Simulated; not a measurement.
**BaMg2Sb2: properties at the relaxed cell**

An exercise on one series of results from a longer session: the logs are not shown, and one member is left open.

Method: DFT LDA, scalar-relativistic, plane waves, PAW.

**The starting structure**

The structure is trigonal, space group P-3m1 (No. 164). The conventional cell has a = 4.708 Å, b = 4.708 Å, c = 7.964 Å, α = 90.00°, β = 90.00°, γ = 120.00°. Ba (site symmetry -3m) is surrounded by 6 Sb at 3.44 Å. Mg (site symmetry 3m) is surrounded by 4 Sb at 2.86 to 2.87 Å. Sb (site symmetry 3m) has 4 Mg at 2.86 to 2.87 Å and 3 Ba at 3.44 Å in its first shell of neighbours.

Structure file:

```cif
data_structure
_symmetry_space_group_name_H-M 'P-3m1'
_symmetry_Int_Tables_number 164
_cell_length_a 4.7077
_cell_length_b 4.7077
_cell_length_c 7.9643
_cell_angle_alpha 90.000
_cell_angle_beta 90.000
_cell_angle_gamma 120.000
_cell_volume 152.86
loop_
_atom_site_label
_atom_site_type_symbol
_atom_site_symmetry_multiplicity
_atom_site_Wyckoff_symbol
_atom_site_fract_x
_atom_site_fract_y
_atom_site_fract_z
_atom_site_occupancy
Ba1 Ba 1 a 0.00000 0.00000 0.00000 1
Mg1 Mg 2 d 0.33333 0.66667 0.62505 1
Sb1 Sb 2 d 0.33333 0.66667 0.26493 1
```

It is the result of an earlier relaxation at this level (volume 30.57 Å³/atom; gap on the mesh: 0.79 eV).

The first run:

input.yaml

```yaml
crystal:
  lattice:
    - [4.6601666013, 0.0, 0.0]
    - [-2.3300833007, 4.0358226626, 0.0]
    - [0.0, 0.0, 7.883818098]
  atoms:
    - { symbol: Ba, position: [0.0, 0.0, 0.0] }
    - { symbol: Mg, position: [0.3333333333, 0.6666666667, 0.6250472812] }
    - { symbol: Mg, position: [0.6666666667, 0.3333333333, 0.3749527188] }
    - { symbol: Sb, position: [0.3333333333, 0.6666666667, 0.2649346058] }
    - { symbol: Sb, position: [0.6666666667, 0.3333333333, 0.7350653942] }
basis:
  ecutwfc: 420
kpoints:
  mp_grid: { grid: [6, 6, 4] }
hamiltonian:
  xc: lda
scf:
  occupations: { method: gaussian, width: 0.02 }
output:
  forces: true
  stress: true
  eigenvalues: true
  write_density: true
  write_potential: true
  elf: true
  volumetric_format: npy
relax:
  adjacent_minimum: "off"
  f_tol: 0.01
  max_steps: 30
  cell: { stress_tol: 0.1, fix: [volume] }
```

The run is started by

```sh
$ dft run input.yaml --threads 1 --pin off --max-ram 2560MiB --backend cpu --events-out ev --progress --plain --runs-dir out
```

Among the steps run: The cell scaled to 0.97 of its volume; Point at V/V0 = 1.03; The cell scaled to 0.94 of its volume; Volume × 1.06.

One of the session's tables, all rows but one given; the rest of the session is left out.

It belongs to the step «Equation of state». 

| volume (Å³/atom) | energy above the lowest point (meV/atom) | pressure (GPa) | gap on the mesh (eV) |
| --- | --- | --- | --- |
| 28.738 | 16.2 | 3.00 | 0.73 |
| 29.655 | ? | ? | ? |
| 30.572 | 0.0 | -0.01 | 0.79 |
| 31.489 | 3.5 | -1.19 | 0.81 |
| 32.407 | 13.3 | -2.20 | 0.83 |

**Question.** Estimate the row for volume (Å³/atom) = 29.655.

Worked estimate for «energy above the lowest point (meV/atom)». A straight line through the neighbours (28.738, 16.2) and (30.572, 0.0) gives 16.2 + (0.0 − 16.2) × (29.655 − 28.738) / (30.572 − 28.738) = 8.1; a parabola fitted to 3 rows on both sides gives 4.2.

The run gave: energy above the lowest point (meV/atom): 3.8; pressure (GPa): 1.37; gap on the mesh (eV): 0.77. In «energy above the lowest point (meV/atom)» the line misses by +4.3 and the parabola by +0.4.

Wall-clock times with 5 atoms in the input, where recorded: LDA fixed-volume relaxation (4 runs), 26 to 32 s each; LDA cell relaxation, 43 s. They ran on one thread of Arm Neoverse V2. The times give a sense of scale, and aren't a controlled comparison. The hosts were shared with other jobs. The program was a development build.
